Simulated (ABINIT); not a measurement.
# MgTe (P6_3mc) in ABINIT: single point with LDA

Aim: the single point of MgTe with LDA.

Program: ABINIT 10.8.3 (patched build). These are calculated values, not measurements. Logs are shortened: lines on timing, memory, paths and dates and some standing lists are left out, and cuts for length are marked. The log counts tension as positive stress, the text compression.

## (1) Starting point

It takes space group P6_3mc (No. 186, hexagonal). Conventional cell: a = 4.520 Å, b = 4.520 Å, c = 7.330 Å, α = 90.00°, β = 90.00°, γ = 120.00°. Te (site symmetry 3m) is surrounded by 4 Mg at 2.74 to 2.82 Å. Mg (site symmetry 3m) has 4 Te at 2.74 to 2.82 Å as nearest neighbours.

## (2) Single point, LDA

Contents of run.abi:

```
pp_dirpath "./"
pseudos "Te.upf, Mg.upf"

acell 3*1.0 Angstrom
rprim
     4.5200000000     0.0000000000     0.0000000000
    -2.2600000000     3.9144348251     0.0000000000
     0.0000000000     0.0000000000     7.3300000000
ntypat 2
znucl 52 12
natom 4
typat 1 1 2 2
xred
     0.6666666667     0.3333333333     0.8850000000
     0.3333333333     0.6666666667     0.3850000000
     0.6666666667     0.3333333333     0.5000000000
     0.3333333333     0.6666666667     0.0000000000

ecut 1034.032677 eV

kptopt 1
ngkpt 5 5 3
nshiftk 1
shiftk 0.0 0.0 0.0

ixc 7

nband 32
occopt 3
tsmear 0.05 eV

nstep 100
tolvrs 1.0e-10

iomode 3
prtwf 0
prtden 0
prteig 0
prtebands 0
enunit 2
```

Potentials or basis: PseudoDojo NC SR LDA v0.4.1 standard.

On the command line:

```sh
> abinit run.abi > log 2>&1
```

run.abo:

```text
.Version 10.8.3 of ABINIT
 Symmetries : space group P6_3 m c (#186); Bravais hP (primitive hexag.)
================================================================================
 Values of the parameters that define the memory need of the present run
     intxc =       0    ionmov =       0      iscf =       7    lmnmax =       6
     lnmax =       6     mgfft =      80  mpssoang =       3    mqgrid =    3844
     natom =       4  nloc_mem =       1    nspden =       1   nspinor =       1
    nsppol =       1      nsym =      12    n1xccc =    2501    ntypat =       2
    occopt =       3   xclevel =       1
       mpw =        9812          nfft =      184320          nkpt =          10
================================================================================
================================================================================

--------------------------------------------------------------------------------
------------- Echo of variables that govern the present computation ------------
--------------------------------------------------------------------------------
 -outvars: echo values of preprocessed input variables --------
            acell      1.8897261259E+00  1.8897261259E+00  1.8897261259E+00 Bohr
              amu      1.27600000E+02  2.43050000E+01
             ecut      3.80000000E+01 Hartree
           enunit           2
              ixc           7
         kptrlatt        5    0    0      0    5    0      0    0    3
          kptrlen      4.15550775E+01
            natom           4
            nband          32
            ngfft          48      48      80
             nkpt          10
            nstep         100
             nsym          12
           ntypat           2
           occopt           3
           prtden           0
        prtebands           0
           prteig           0
            prtwf           0
            rprim      4.5200000000E+00  0.0000000000E+00  0.0000000000E+00
                      -2.2600000000E+00  3.9144348251E+00  0.0000000000E+00
                       0.0000000000E+00  0.0000000000E+00  7.3300000000E+00
          spgroup         186
           tolvrs      1.00000000E-10
           tsmear      1.83746611E-03 Hartree
            typat      1  1  2  2
           xangst      2.2600000000E+00  1.3048116084E+00  6.4870500000E+00
                      -8.3636801188E-17  2.6096232167E+00  2.8220500000E+00
                       2.2600000000E+00  1.3048116084E+00  3.6650000000E+00
[... 143 lines left out ...]
    2      0.00000000000000    -0.00000000000000    -0.00429300857268
    3      0.00000000000000     0.00000000000000     0.00429300857268
    4     -0.00000000000000    -0.00000000000000     0.00429300857268
 frms,max,avg= 2.4785697E-03 4.2930086E-03   0.000E+00  0.000E+00  1.526E-08 h/b

 cartesian forces (eV/Angstrom) at end:
    1     -0.00000000000000    -0.00000000000000    -0.22075537665033
    2      0.00000000000000    -0.00000000000000    -0.22075537665033
    3      0.00000000000000     0.00000000000000     0.22075537665033
    4     -0.00000000000000    -0.00000000000000     0.22075537665033
 frms,max,avg= 1.2745318E-01 2.2075538E-01   0.000E+00  0.000E+00  7.848E-07 e/A
 length scales=  1.889726125908  1.889726125908  1.889726125908 bohr
              =  1.000000000000  1.000000000000  1.000000000000 angstroms
 Fermi (or HOMO) energy (hartree) =   0.11168   Average Vxc (hartree)=  -0.32072
 Eigenvalues (hartree) for nkpt=  10  k points:
 kpt#   1, nband= 32, wtk=  0.01333, kpt=  0.0000  0.0000  0.0000 (reduced coord)
  -2.66882   -2.66882   -1.47180   -1.47179   -1.47159   -1.47159   -1.47159   -1.47159
  -1.22518   -1.22518   -1.22518   -1.22518   -1.22484   -1.22484   -1.22465   -1.22465
  -1.22463   -1.22463   -0.31886   -0.29513   -0.05760    0.04495    0.04495    0.06344
   0.06344    0.06898    0.15383    0.17029    0.25825    0.25825    0.27363    0.29455
      occupation numbers for kpt#   1
   2.00000    2.00000    2.00000    2.00000    2.00000    2.00000    2.00000    2.00000
   2.00000    2.00000    2.00000    2.00000    2.00000    2.00000    2.00000    2.00000
   2.00000    2.00000    2.00000    2.00000    2.00000    2.00000    2.00000    2.00000
   2.00000    2.00000    0.00000    0.00000    0.00000    0.00000    0.00000    0.00000
 prteigrs : prtvol=0 or 1, do not print more k-points.

 Fermi (or HOMO) energy (eV) =   3.03908   Average Vxc (eV)=  -8.72733
 Eigenvalues (   eV  ) for nkpt=  10  k points:
 kpt#   1, nband= 32, wtk=  0.01333, kpt=  0.0000  0.0000  0.0000 (reduced coord)
 -72.62219  -72.62219  -40.04960  -40.04956  -40.04400  -40.04400  -40.04392  -40.04392
 -33.33879  -33.33879  -33.33879  -33.33879  -33.32972  -33.32949  -33.32452  -33.32452
 -33.32396  -33.32396   -8.67652   -8.03088   -1.56742    1.22313    1.22313    1.72623
   1.72623    1.87699    4.18604    4.63374    7.02747    7.02747    7.44588    8.01503
 prteigrs : prtvol=0 or 1, do not print more k-points.

--- !EnergyTerms
iteration_state     : {dtset: 1, }
comment             : Components of total free energy in Hartree
kinetic             :  1.81035886045169E+02
hartree             :  1.09309462475386E+02
xc                  : -6.39387836117621E+01
Ewald energy        : -1.56475161682822E+02
psp_core            :  5.39375710634366E+00
local_psp           : -3.09367377981403E+02
non_local_psp       : -9.39044900719757E+01
internal            : -3.27946707721064E+02
'-kT*entropy'       : -2.40850388631266E-13
total_energy        : -3.27946707721064E+02
total_energy_eV     : -8.92388453189572E+03
band_energy         : -5.39415164039761E+01
...

 Cartesian components of stress tensor (hartree/bohr^3)
  sigma(1 1)= -2.58775269E-06  sigma(3 2)=  0.00000000E+00
  sigma(2 2)= -2.58775267E-06  sigma(3 1)=  0.00000000E+00
  sigma(3 3)=  3.93716921E-05  sigma(2 1)=  0.00000000E+00

-Cartesian components of stress tensor (GPa)         [Pressure= -3.3536E-01 GPa]
- sigma(1 1)= -7.61343127E-02  sigma(3 2)=  0.00000000E+00
- sigma(2 2)= -7.61343121E-02  sigma(3 1)=  0.00000000E+00
- sigma(3 3)=  1.15835517E+00  sigma(2 1)=  0.00000000E+00

== END DATASET(S) ==============================================================
================================================================================

 -outvars: echo values of variables after computation  --------
            acell      1.8897261259E+00  1.8897261259E+00  1.8897261259E+00 Bohr
           etotal     -3.2794670772E+02
            fcart     -3.1524037349E-29 -9.1002057247E-30 -4.2930085727E-03
                       3.1524037349E-29 -9.1002057247E-30 -4.2930085727E-03
                       3.1524037349E-29  2.7300617174E-29  4.2930085727E-03
                      -3.1524037349E-29 -9.1002057247E-30  4.2930085727E-03
            rprim      4.5200000000E+00  0.0000000000E+00  0.0000000000E+00
                      -2.2600000000E+00  3.9144348251E+00  0.0000000000E+00
                       0.0000000000E+00  0.0000000000E+00  7.3300000000E+00
           strten     -2.5877526902E-06 -2.5877526723E-06  3.9371692079E-05
                       0.0000000000E+00  0.0000000000E+00  0.0000000000E+00
           xangst      2.2600000000E+00  1.3048116084E+00  6.4870500000E+00
                      -8.3636801188E-17  2.6096232167E+00  2.8220500000E+00
                       2.2600000000E+00  1.3048116084E+00  3.6650000000E+00
                      -8.3636801188E-17  2.6096232167E+00  0.0000000000E+00
             xred      6.6666666667E-01  3.3333333333E-01  8.8500000000E-01
                       3.3333333333E-01  6.6666666667E-01  3.8500000000E-01
                       6.6666666667E-01  3.3333333333E-01  5.0000000000E-01
                       3.3333333333E-01  6.6666666667E-01  0.0000000000E+00
 Calculation completed.
```

It took 3.1 min on 1 thread of Intel Xeon at 2.70GHz, shared host; peak memory 0.14 GiB.

What came out:

| Quantity | Value |
| --- | --- |
| Free energy | -8923.8845 eV |
| Largest force | 0.221 eV/Å |
| Band gap on the k mesh | 2.31 eV, direct |
| Valence electrons inside the program's atomic spheres | Te 12.01; Mg 8.30 |

Forces in eV/Å, atoms in the order of the input:
```
Te   0.000  0.000 -0.221
Te   0.000  0.000 -0.221
Mg   0.000  0.000  0.221
Mg   0.000  0.000  0.221
```

Levels at points of the mesh, in eV from the valence-band top:
| k point | band 24 | band 25 | band 26 | band 27 | band 28 | band 29 |
| --- | --- | --- | --- | --- | --- | --- |
| (0.00, 0.00, 0.00) | -0.15 | -0.15 | 0.00 | 2.31 | 2.76 | 5.15 |

Caveat: the cutoff is too short for stress, so the log's stress isn't used; spin-orbit coupling is left out, which moves the levels of the heavy elements.
